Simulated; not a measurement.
Runs of the program on KPt. Symmetry: P-6m2, No. 187, hexagonal system. Conventional cell: a = 3.001 Å, b = 3.001 Å, c = 5.346 Å, α = 90.00°, β = 90.00°, γ = 120.00°. Pt (site symmetry -6m2) is surrounded by 6 Pt at 3.00 Å and 6 K at 3.19 Å. K (site symmetry -6m2) is surrounded by 6 K at 3.00 Å and 6 Pt at 3.19 Å. The cell comes from a database or a generator and needn't be the stable form of this composition.

```tsv
task	level	spin	cell	cutoff (eV)	smearing	gap on the mesh (eV)	pressure (GPa)
single point	PBEsol	off	as given	225	gaussian 0.02 eV	none	-4.1
single point	RPBE	off	as given	225	gaussian 0.02 eV	none	3.3
single point	LDA	off	as given	225	gaussian 0.05 eV	none	(a)
density of states	PBEsol	collinear, ferromagnetic start	atoms moved at random, drawn with an rms of 0.05 Å	225	fermi-dirac 0.02 eV	none	-4.1
relaxation of cell and atoms	PBEsol	off	relaxed from: cell strained at random at fixed volume	-	methfessel-paxton 0.1 eV	-	0.0
```

Alike in all rows: potentials or basis all-electron LAPW, scalar-relativistic; k mesh 10 × 10 × 5; basis error allowed 0.001 eV/atom.

Question: Estimate the missing entries.

Answer: (a) -7.1.

A k mesh can miss the band edges, and the runs leave out spin-orbit coupling on Pt.

A gap of «none» marks a metal or a gap under the smearing width.

Not every run made on this cell is shown here.

Run times: 5 timed runs behind this (inputs of 2 atoms) took 21 s to 11 min of wall time each (median 28 s), on one thread of Arm Neoverse V1 or Intel Xeon at 2.7 GHz. For example: LDA single point, 21 s; RPBE single point, 27 s; PBEsol single point, 28 s; PBEsol cell relaxation, 11 min. This isn't a like-for-like benchmark. The hosts were shared with other jobs. The program was a development build.
